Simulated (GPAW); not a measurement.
The system is Si.

```
Si
1.0
     0.14631    2.73498    3.43046
     2.83989    0.34410    3.23268
     2.96361    2.66093    0.22037
Si
2
Direct
  0.47221 0.57440 0.47650
  0.77779 0.67560 0.77350
```

The cell isn't the ideal one: all atoms moved at random, sigma 0.15 Å a component, cell strained at random, sigma 0.1.

- Program: GPAW 26.7.0
- Task: relaxation of cell and atoms
- Functional: PBEsol
- Potentials or basis: PAW data sets generated in the run's folder for this functional
- Cutoff: 600 eV
- Basis: pw
- k mesh: 8 × 9 × 8
- Occupations: fermi-dirac, width 0.05 eV
- Spin: no spin polarisation

At the start: pressure -9.9 GPa; volume 22.83 Å³/atom.

Task: How do energy, volume and symmetry change on relaxing?

Result: Over 12 steps the energy falls by 531.1 meV/atom and the volume is 20.09 Å³/atom (-12.0 %); space group Fd-3m (No. 227, to 0.05 Å).

Step by step:
| step | energy change (eV) | largest force (eV/Å) | pressure (GPa) | volume (Å³) |
| --- | --- | --- | --- | --- |
| 1 | 0.0000 | 1.1161 | -9.92 | 45.67 |
| 2 | -0.1474 | 1.1550 | -8.96 | 44.31 |
| 3 | -0.6648 | 0.8923 | 5.58 | 37.12 |
| 4 | -0.7148 | 0.7529 | 4.60 | 37.54 |
| 5 | -0.9466 | 1.4984 | 1.22 | 39.93 |
| 6 | -1.0056 | 0.7123 | -0.29 | 40.29 |
| 7 | -1.0301 | 0.4361 | -0.55 | 40.39 |
| 8 | -1.0523 | 0.0930 | -0.58 | 40.46 |
| 9 | -1.0546 | 0.0950 | -0.38 | 40.37 |
| 10 | -1.0613 | 0.0517 | 0.34 | 40.07 |
| 11 | -1.0618 | 0.0416 | 0.30 | 40.08 |
| 12 | -1.0622 | 0.0179 | 0.07 | 40.18 |

Final structure:
```
Si
1.0
     0.01002    2.71477    2.72070
     2.73078   -0.00410    2.71399
     2.72301    2.71017   -0.00347
Si
2
Direct
  0.50006 0.49990 0.50002
  0.74994 0.75010 0.74998
```

Caveat: the real-space grid changes only in steps as the cell moves.

Run time: the PBEsol cell relaxation behind this (2 atoms in its input) took 18 min of wall time on one thread of Intel Xeon Platinum 8259CL (Skylake/Cascade Lake). The host was shared with other jobs, which can slow a run.
